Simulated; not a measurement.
**W: the effect of functional**

Crystal: W.

```
CELL_PARAMETERS angstrom
-1.58234 1.58234 1.58234
1.58234 -1.58234 1.58234
1.58234 1.58234 -1.58234
ATOMIC_POSITIONS crystal
W 0.00000 0.00000 0.00000
```

Alike in all runs:

| Quantity | Value |
| --- | --- |
| Program | unnamed code |
| Task | band structure |
| Potentials or basis | all-electron LAPW, scalar-relativistic |
| Cutoff | 286 eV (chosen from the basis error) |
| Basis error allowed | 0.001 eV/atom |
| k mesh | 12 × 12 × 12 |
| Occupations | fermi-dirac, width 0.05 eV |
| Spin | no spin polarisation |

Task: One run gave: pressure -2.9 GPa. Which functional did it use?
A. PBEsol
B. LDA
C. r2SCAN

Result: A.

```csv
functional,pressure (GPa)
PBEsol,-2.9
LDA,-8.9
r2SCAN,1.6
```

Runs at the PBE level aren't shown here.

Wall times: LDA band structure, 14 s; PBEsol band structure, 15 s; r2SCAN band structure, 17 s. They ran on one thread of AMD EPYC 7R43 (Zen 3). This isn't a like-for-like benchmark. The hosts were shared, so the times are rough. The program was a development build.
